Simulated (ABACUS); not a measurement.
# SiTe2 (P-3m1) in ABACUS: notebook

The runs below take SiTe2 through equation of state, with PBE.

All numbers are computed with ABACUS 3.10.1; they aren't measurements. Logs are shortened: lines on timing, memory, paths and dates and some standing lists are left out, and cuts for length are marked.

### 1 The crystal as given

The structure is trigonal, space group P-3m1 (No. 164). The conventional cell has a = 3.800 Å, b = 3.800 Å, c = 7.079 Å, α = 90.00°, β = 90.00°, γ = 120.00°. Te (site symmetry 3m) has 3 Si at 2.72 Å as nearest neighbours. Si (site symmetry -3m) has 6 Te at 2.72 Å as nearest neighbours.

The cell comes from a database or a generator and needn't be the stable form of this composition.

### 2 Equation of state, PBE, 27.75 Å³/atom (volume scaled by 0.94)

The input, INPUT:

```
INPUT_PARAMETERS
suffix              SiTe2
calculation         scf
basis_type          lcao
pseudo_dir          ./
orbital_dir         ./
symmetry            1
dft_functional      pbe
ecutwfc             100
pseudo_rcut         10
nspin               1
nbands              22
ks_solver           genelpa
smearing_method     fd
smearing_sigma      0.00367493
scf_thr             1e-07
scf_nmax            100
mixing_type         broyden
mixing_beta         0.7
cal_force           1
cal_stress          1
out_mul             1
```

The input, STRU:

```
ATOMIC_SPECIES
Te 127.6000 Te.upf
Si 28.0850 Si.upf

NUMERICAL_ORBITAL
Te_confined-atom_8au_3s3p3d1f.orb
Si_confined-atom_7au_3s3p2d1f.orb

LATTICE_CONSTANT
1.8897261246

LATTICE_VECTORS
3.7228879833 0.0000000000 0.0000000000
-1.8614439916 3.2241155689 0.0000000000
0.0000000000 0.0000000000 6.9345746998

ATOMIC_POSITIONS
Direct

Te
0.0
2
0.6666666667 0.3333333333 0.2265916000 1 1 1
0.3333333333 0.6666666667 0.7734084000 1 1 1

Si
0.0
1
0.0000000000 0.0000000000 0.0000000000 1 1 1
```

The input, KPT:

```
K_POINTS
0
Gamma
8 8 4 0 0 0
```

Potentials or basis: PseudoDojo NC SR 0.4.1 PBE standard, TZDP LCAO (the cutoffs set its grid).

Started as:

```console
$ OMP_NUM_THREADS=1 mpirun -np 4 abacus > log
```

running log:

```text
ABACUS v3.10.1

               Atomic-orbital Based Ab-initio Computation at UStc

 ------------------------------------------------------------------------------------

 READING GENERAL INFORMATION
                           global_out_dir = OUT.SiTe2/
                           global_in_card = INPUT
                               pseudo_dir = ./
                              orbital_dir = ./
                                    DSIZE = 4
                                    GSIZE = 1

 READING UNITCELL INFORMATION
                                    ntype = 2
                  lattice constant (Bohr) = 1.88973
              lattice constant (Angstrom) = 1

 READING ATOM TYPE 1
                               atom label = Te
                      L=0, number of zeta = 3
                      L=1, number of zeta = 3
                      L=2, number of zeta = 3
                      L=3, number of zeta = 1
             number of atom for this type = 2

 READING ATOM TYPE 2
                               atom label = Si
                      L=0, number of zeta = 3
                      L=1, number of zeta = 3
                      L=2, number of zeta = 2
                      L=3, number of zeta = 1
             number of atom for this type = 1

                        TOTAL ATOM NUMBER = 3
DIRECT COORDINATES
    atom                   x                   y                   z     mag                  vx                  vy                  vz
taud_Te1            0.6666666667        0.3333333333        0.2265916000  0.0000        0.0000000000        0.0000000000        0.0000000000
taud_Te2            0.3333333333        0.6666666667        0.7734084000  0.0000        0.0000000000        0.0000000000        0.0000000000
taud_Si1            0.0000000000        0.0000000000        0.0000000000  0.0000        0.0000000000        0.0000000000        0.0000000000

                          Volume (Bohr^3) = 561.703
                             Volume (A^3) = 83.2357

 Lattice vectors: (Cartesian coordinate: in unit of a_0)
             +3.72289                  +0                  +0
             -1.86144            +3.22412                  +0
                   +0                  +0            +6.93457
 Reciprocal vectors: (Cartesian coordinate: in unit of 2 pi/a_0)
            +0.268609           +0.155081                  -0
                   -0           +0.310163                  -0
                   +0                  -0           +0.144205
 The esolver type has been set to : ksdft_lcao

                PAO radial cut off (Bohr) = 10

 Read in pseudopotential file is Te.upf
                     pseudopotential type = NC
          exchange-correlation functional = PBE
                 nonlocal core correction = 1
                        valence electrons = 16
                                     lmax = 2
                           number of zeta = 3
                     number of projectors = 6
                           L of projector = 0
                           L of projector = 0
                           L of projector = 1
                           L of projector = 1
                           L of projector = 2
                           L of projector = 2
                PAO radial cut off (Bohr) = 10

 Read in pseudopotential file is Si.upf
                     pseudopotential type = NC
          exchange-correlation functional = PBE
                 nonlocal core correction = 1
                        valence electrons = 4
                                     lmax = 2
                           number of zeta = 2
                     number of projectors = 6
                           L of projector = 0
                           L of projector = 0
                           L of projector = 1
                           L of projector = 1
                           L of projector = 2
                           L of projector = 2
     initial pseudo atomic orbital number = 22

 SETUP THE ELECTRONS NUMBER
            electron number of element Te = 16
      total electron number of element Te = 32
            electron number of element Si = 4
      total electron number of element Si = 4
            AUTOSET number of electrons:  = 36
                           occupied bands = 18
                                   NLOCAL = 97
                                   NBANDS = 22
                                   NBANDS = 22
                                   NLOCAL = 97

%%%%%%%%%%%%%%%%%%%%%%%%%%%%%%%%%%%%%%%%%%%%%%%%%%%%%%%%%%%%%%%%%%%%%%%%%%%%%%%%%%%%%%%%%%%%%%%%%%%%%%%%%%
 Warning: the number of valence electrons in pseudopotential > 6 for Te: [Kr] 4d10 5s2 5p4
 Pseudopotentials with additional electrons can yield (more) accurate outcomes, but may be less efficient.
 If you're confident that your chosen pseudopotential is appropriate, you can safely ignore this warning.
[... 90 lines left out ...]
                             BRAVAIS TYPE = 4
                     BRAVAIS LATTICE NAME = 04. Hexagonal cell
                                    ibrav = 4
                       right hand lattice = 1
                        ROTATION MATRICES = 24
                               nkstot_ibz = 35
K-POINTS REDUCTION ACCORDING TO SYMMETRY
     IBZ    DIRECT_X    DIRECT_Y    DIRECT_Z  WEIGHT  ibz2bz
       1  0.00000000  0.00000000  0.00000000  0.0039       0
       2 -0.12500000  0.12500000  0.00000000  0.0234       1
       3 -0.25000000  0.25000000  0.00000000  0.0234       2
       4 -0.37500000  0.37500000  0.00000000  0.0234       3
       5  0.50000000  0.50000000  0.00000000  0.0117       4
       6 -0.12500000  0.25000000  0.00000000  0.0234       9
[... 22 lines left out ...]
      29 -0.37500000  0.37500000  0.50000000  0.0234     131
      30  0.50000000  0.50000000  0.50000000  0.0117     132
[... 5 further k points ...]

                               nkstot now = 35
[... K-POINTS DIRECT COORDINATES: 35 rows ...]

           k-point number in this process = 35
       minimum distributed K point number = 35
[... stars of the k points ...]

[... K-POINTS CARTESIAN COORDINATES: 35 rows ...]

[... K-POINTS DIRECT COORDINATES: 35 rows ...]

 SETUP PLANE WAVES FOR WAVE FUNCTIONS
     energy cutoff for wavefunc (unit:Ry) = 100
              fft grid for wave functions = [ 45, 45, 90 ]
                    number of plane waves = 12369
                         number of sticks = 421

 PARALLEL PW FOR WAVE FUNCTIONS
     PROC   COLUMNS(POT)             PW
        1            106           3094
        2            105           3091
        3            105           3093
        4            105           3091
 --------------- sum -------------------
        4            421          12369

 SET NONLOCAL PSEUDOPOTENTIAL PROJECTORS
 SET NONLOCAL PSEUDOPOTENTIAL PROJECTORS
 max number of nonlocal projetors among all species is 6

 -------------------------------------------
 SELF-CONSISTENT
 -------------------------------------------

 SETUP SEARCHING RADIUS FOR PROGRAM TO SEARCH ADJACENT ATOMS
                  longest orb rcut (Bohr) = 8
   longest nonlocal projector rcut (Bohr) = 2.3
                     search radius (Bohr) = 20.6
              searching radius is (Bohr)) = 20.6
         searching radius unit is (Bohr)) = 1.89
                         PeriodicBoundary = 1
                        Radius(unit:lat0) = 10.9
                                   glayer = [ 5, 5, 3 ]
                             glayer_minus = [ 4, 4, 2 ]

Find the coordinate range of the input atom(unit:lat0).
                                  min_tau = [ -22.3, -12.9, -13.9 ]
                                  max_tau = [ 24.2, 15, 19.2 ]
                                BoxNumber = [ 9, 9, 5 ]

 SETUP EXTENDED REAL SPACE GRID FOR GRID INTEGRATION
                          real space grid = [ 45, 45, 90 ]
                 big cell numbers in grid = [ 9, 9, 30 ]
             meshcell numbers in big cell = [ 5, 5, 3 ]
                        extended fft grid = [ 12, 12, 19 ]
                dimension of extened grid = [ 34, 34, 69 ]
                            UnitCellTotal = 75
              Atom number in sub-FFT-grid = 3
    Local orbitals number in sub-FFT-grid = 97
                                ParaV.nnr = 80001
                                 init_chg = atomic

 LCAO ALGORITHM --------------- ION=   1  ELEC=   1--------------------------------

 Density error is 0.0320091684732
----------------------------------------------------------
     Energy           Rydberg                 eV
----------------------------------------------------------
 E_KohnSham     -427.8662001027      -5821.4183030054
 E_Harris       -427.4432174829      -5815.6633292207
 E_Fermi        0.6416613827         8.7302509909
----------------------------------------------------------
[... 91 lines left out ...]
 Density error is 3.77128205348e-08
----------------------------------------------------------
     Energy           Rydberg                 eV
----------------------------------------------------------
 E_KohnSham     -427.8715596217      -5821.4912230022
 E_KS(sigma->0) -427.8711624330      -5821.4858189722
 E_Harris       -427.8715593860      -5821.4912197945
 E_band         -36.9679730131       -502.9750764878
 E_one_elec     -206.0801094957      -2803.8637336048
 E_Hartree      116.3654532546       1583.2332146153
 E_xc           -101.7279058369      -1384.0791649886
 E_Ewald        -236.4282031664      -3216.7707309641
 E_entropy(-TS) -0.0007943775        -0.0108080600
 E_descf        0.0000000000         0.0000000000
 E_exx          0.0000000000         0.0000000000
 E_Fermi        0.6524644861         8.8772347532
----------------------------------------------------------

 charge density convergence is achieved
 final etot is -5821.491223 eV
 EFERMI = 8.8772347532 eV

 STATE ENERGY(eV) AND OCCUPATIONS    NSPIN == 1
 1/35 kpoint (Cartesian) = 0.0000 0.0000 0.0000 (2373 pws)
       1       -27.9143     0.00781250
       2       -27.9143     0.00781250
       3       -27.9138     0.00781250
       4       -27.9138     0.00781250
       5       -27.8605     0.00781250
       6       -27.8605     0.00781250
[... 134 lines left out ...]
      21        12.8860    7.10619e-37
      22        13.6356    2.18769e-43

[... levels at 29 further k points ...]

 correction force for each atom along direction 1 is 8.44275e-16
 correction force for each atom along direction 2 is -1.56821e-14
 correction force for each atom along direction 3 is 1.76458e-14
------------------------------------------------------------------------------------------
 TOTAL-FORCE (eV/Angstrom)
------------------------------------------------------------------------------------------
                       Te1         0.0000000000         0.0000000000         0.8660872555
                       Te2         0.0000000000         0.0000000000        -0.8660872555
                       Si1         0.0000000000         0.0000000000         0.0000000000
------------------------------------------------------------------------------------------

----------------------------------------------------------------
 TOTAL-STRESS (KBAR)
----------------------------------------------------------------
        47.8518516821        -0.0000000007         0.0000000000
        -0.0000000007        47.8518516845         0.0000000000
        -0.0000000000         0.0000000000        58.6034026881
----------------------------------------------------------------
 TOTAL-PRESSURE: 51.435702 KBAR

 --------------------------------------------
 !FINAL_ETOT_IS -5821.4912230022227959 eV
 --------------------------------------------
```

Wall time 14 s (4 MPI ranks of AMD EPYC 7B13 (Zen 3), shared host); peak memory 0.6 GiB.

What came out:

```yaml
Free_energy: -5821.4912 eV
Pressure: 5.1 GPa
Largest_force: 0.866 eV/Å
Band_gap_on_the_k_mesh: none (metal or under the smearing width)
Mulliken_charges: Te -0.25; Si +0.50 e
```

Caveat: the atomic orbitals were generated for these runs and aren't a published set; Mulliken charges move with the basis; this functional lacks dispersion, which binds the layers, so the pressure and a relaxed spacing across them are unreliable; the basis of atomic orbitals isn't converged, which shifts pressures, moduli and gaps.

(Part 1 of 2 ends here.)
